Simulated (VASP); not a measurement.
Here is a VASP 6.6.1 calculation.

File INCAR:

```
PREC = Accurate
ENCUT = 520
EDIFF = 1E-7
ISMEAR = 0
SIGMA = 0.02
LREAL = F
LASPH = T
NELM = 100
ALGO = Normal
ISIF = 2
LWAVE = F
LCHARG = F
LMAXMIX = 4
GGA = PS
KPAR = 4
```

The input KPOINTS:

```
regular mesh
0
Gamma
  6 6 10
```

File POSCAR:

```
FeAs2                                   
1.0
    5.2513461883     -0.0000000000      0.0000000000
    0.0000000000      5.9124158616      0.0000000000
    0.0000000000      0.0000000000      2.8426949001
  Fe              As            
     2     4
Direct
     0.0000000000000000    0.0000000000000000    0.0000000000000000
     0.5000000000000000    0.5000000000000000    0.5000000000000000
     0.1793607834938807    0.3601240471532803    0.0000000000000000
     0.8206392165061193    0.6398759528467197    0.0000000000000000
     0.6793607834938807    0.1398759528467197    0.5000000000000000
     0.3206392165061193    0.8601240471532803    0.5000000000000000
```

KPOINTS_OPT

```
path GXSYGZURTZ,YT,UX,SR
15
line-mode
reciprocal
 0.0000000000  0.0000000000  0.0000000000  G
 0.0000000000  0.0000000000  0.5000000000  X

 0.0000000000  0.0000000000  0.5000000000  X
 0.5000000000  0.0000000000  0.5000000000  S

 0.5000000000  0.0000000000  0.5000000000  S
 0.5000000000  0.0000000000  0.0000000000  Y

 0.5000000000  0.0000000000  0.0000000000  Y
 0.0000000000  0.0000000000  0.0000000000  G

 0.0000000000  0.0000000000  0.0000000000  G
 0.0000000000  0.5000000000  0.0000000000  Z

 0.0000000000  0.5000000000  0.0000000000  Z
 0.0000000000  0.5000000000  0.5000000000  U

 0.0000000000  0.5000000000  0.5000000000  U
 0.5000000000  0.5000000000  0.5000000000  R

 0.5000000000  0.5000000000  0.5000000000  R
 0.5000000000  0.5000000000  0.0000000000  T

 0.5000000000  0.5000000000  0.0000000000  T
 0.0000000000  0.5000000000  0.0000000000  Z

 0.5000000000  0.0000000000  0.0000000000  Y
 0.5000000000  0.5000000000  0.0000000000  T

 0.0000000000  0.5000000000  0.5000000000  U
 0.0000000000  0.0000000000  0.5000000000  X

 0.5000000000  0.0000000000  0.5000000000  S
 0.5000000000  0.5000000000  0.5000000000  R
```

Potentials or basis: VASP PAW PBE potentials, release 64 (Fe, As).

Command:

```bash
$ cat potpaw_PBE.64/Fe/POTCAR potpaw_PBE.64/As/POTCAR > POTCAR
$ mpirun -np 4 vasp_std > vasp.out
```

Problem. Predict the pressure.

Solution. 0.0 GPa.

Problem. Predict the band gap on the k mesh.

Solution. 0.22 eV, indirect (least direct gap 0.49 eV).

Problem. Predict the band gap along the path.

Solution. 0.22 eV, indirect (least direct gap 0.58 eV).

Levels at the corners of the path, in eV from the valence-band top:
```tsv
point	band 15	band 16	band 17	band 18	band 19	band 20	band 21	band 22
Γ	-0.65	-0.23	-0.23	-0.15	1.65	2.68	4.25	5.06
X	-1.06	-1.06	-0.38	-0.38	0.55	0.55	1.95	1.95
X	-1.06	-1.06	-0.38	-0.38	0.55	0.55	1.95	1.95
S	-1.02	-1.02	-0.50	-0.50	0.84	0.84	1.80	1.80
S	-1.02	-1.02	-0.50	-0.50	0.84	0.84	1.80	1.80
Y	-0.63	-0.63	-0.24	-0.24	3.19	3.19	3.81	3.81
Y	-0.63	-0.63	-0.24	-0.24	3.19	3.19	3.81	3.81
Γ	-0.65	-0.23	-0.23	-0.15	1.65	2.68	4.25	4.85
Γ	-0.65	-0.23	-0.23	-0.15	1.65	2.68	4.25	4.87
Z	-0.28	-0.28	-0.27	-0.27	2.50	2.50	3.01	3.01
Z	-0.28	-0.28	-0.27	-0.27	2.50	2.50	3.01	3.01
U	-1.08	-1.08	-0.42	-0.42	0.52	0.52	0.95	0.95
U	-1.08	-1.08	-0.42	-0.42	0.52	0.52	0.95	0.95
R	-0.93	-0.93	0.00	0.00	0.58	0.58	2.51	2.51
R	-0.93	-0.93	0.00	0.00	0.58	0.58	2.51	2.51
T	-1.12	-1.12	-0.19	-0.19	1.43	1.43	4.33	4.33
T	-1.12	-1.12	-0.19	-0.19	1.43	1.43	4.33	4.33
Z	-0.28	-0.28	-0.27	-0.27	2.50	2.50	3.01	3.01
Y	-0.63	-0.63	-0.24	-0.24	3.19	3.19	3.81	3.81
T	-1.12	-1.12	-0.19	-0.19	1.43	1.43	4.33	4.33
U	-1.08	-1.08	-0.42	-0.42	0.52	0.52	0.95	0.95
X	-1.06	-1.06	-0.38	-0.38	0.55	0.55	1.95	1.95
S	-1.02	-1.02	-0.50	-0.50	0.84	0.84	1.80	1.80
R	-0.93	-0.93	0.00	0.00	0.58	0.58	2.51	2.51
```

Caveat: the PAW data sets were made with another functional, which shifts forces and pressure a little. Spin polarisation is off, so any magnetic state and its effect on volume and gap are missing.

**The experiment to reproduce.**

“Huge Thermoelectric Power Factor: FeSb2 versus FeAs2 and RuSb2”, 2009, arxiv:0910.0784 reports, for a bulk crystal of FeAs2: band gap 0.2 eV (from transport).

A measured gap of FeAs2 is 0.2 eV (from transport; “Huge Thermoelectric Power Factor: FeSb2 versus FeAs2 and RuSb2”, 2009, arxiv:0910.0784); the calculated 0.22 eV misses it by +0.02 eV. Spin-orbit coupling on As is left out. The value is that of PBEsol, without temperature or zero-point motion.

Run time: the PBEsol band structure behind this (6 atoms in its input) took 1.7 min (wall time) on 4 MPI ranks of Intel Xeon Platinum 8488C (Sapphire Rapids). The host was shared, so the time is rough.
